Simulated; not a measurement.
**La2NiO4 (I4/mmm): a single-point run**

Aim: a sound single-point run of La2NiO4 (I4/mmm). The structure is shown as the input types it.

Computed with an electronic-structure code (DFT PBE+U, scalar-relativistic, plane waves, PAW, unless a step's input says otherwise).

1 further run of the same task is left out (it didn't finish).

**1. The starting structure**

The structure is tetragonal, space group I4/mmm (No. 139). The conventional cell has a = 3.154 Å, b = 3.154 Å, c = 10.022 Å, α = 90.00°, β = 90.00°, γ = 90.00°. Around La (site symmetry 4mm) lie 5 O at 1.84 to 2.09 Å. Ni (site symmetry 4/mmm) has 6 O at 1.58 to 1.80 Å as nearest neighbours. Around O (site symmetry mmm) lie 2 Ni at 1.58 Å and 4 La at 2.09 Å. O (site symmetry 4mm) has 1 Ni at 1.80 Å and 1 La at 1.84 Å as nearest neighbours.

As a file:

```
CELL_PARAMETERS angstrom
-1.57682 1.57682 5.01097
1.57682 -1.57682 5.01097
1.57682 1.57682 -5.01097
ATOMIC_POSITIONS crystal
La 0.36341 0.36341 0.00000
La 0.63659 0.63659 0.00000
Ni 0.00000 0.00000 0.00000
O 0.50000 0.00000 0.50000
O 0.00000 0.50000 0.50000
O 0.17971 0.17971 0.00000
O 0.82029 0.82029 0.00000
```

**2. The calculation**

input.yaml reads:

```yaml
crystal:
  lattice:
    - [-1.57681832, 1.57681832, 5.01097181]
    - [1.57681832, -1.57681832, 5.01097181]
    - [1.57681832, 1.57681832, -5.01097181]
  atoms:
    - { symbol: La, position: [0.3634126607, 0.3634126607, 0.0] }
    - { symbol: La, position: [0.6365873393, 0.6365873393, 0.0] }
    - { symbol: Ni, position: [0.0, 0.0, 0.0], spin: 2.0 }
    - { symbol: O, position: [0.5, 0.0, 0.5] }
    - { symbol: O, position: [0.0, 0.5, 0.5] }
    - { symbol: O, position: [0.1797129797, 0.1797129797, 0.0] }
    - { symbol: O, position: [0.8202870203, 0.8202870203, 0.0] }
basis:
  ecutwfc: 420
  ecutrho_ratio: 4
kpoints:
  mp_grid: { grid: [10, 10, 10] }
hamiltonian:
  xc: pbe
  hubbard: { sites: [{ species: Ni, l: d, u_eff: 6.2 }] }
scf:
  occupations: { method: gaussian, width: 0.05 }
  max_iter: 75
output:
  forces: true
  stress: true
magnetization:
  spin_polarized: true
```

Launch:

```bash
> dft run input.yaml --threads 4 --pin off --max-ram 8192MiB --backend cpu --events-out ev --progress --plain --runs-dir out
```

What happens when this is run?

The run converged and reported no error, with warnings (filled band counts differ across k points). It gives a pressure of 391 GPa and a largest force of 3.1 eV/Å, which is large; a structure far from rest gives such values too, whatever the setting.

The structure was scaled down until the atoms press into each other. The shortest distance in the input is 1.58 Å, between atoms 3 (Ni) and 4 (O).

Remedy: use the intended lattice or bond lengths.

One of the runs behind this (7 atoms in its input, 2 SCF iterations), took 2.7 min on 4 threads of AMD EPYC (Zen 3), with a peak memory of 2.6 GiB. The host was shared with other jobs. The program was a development build.
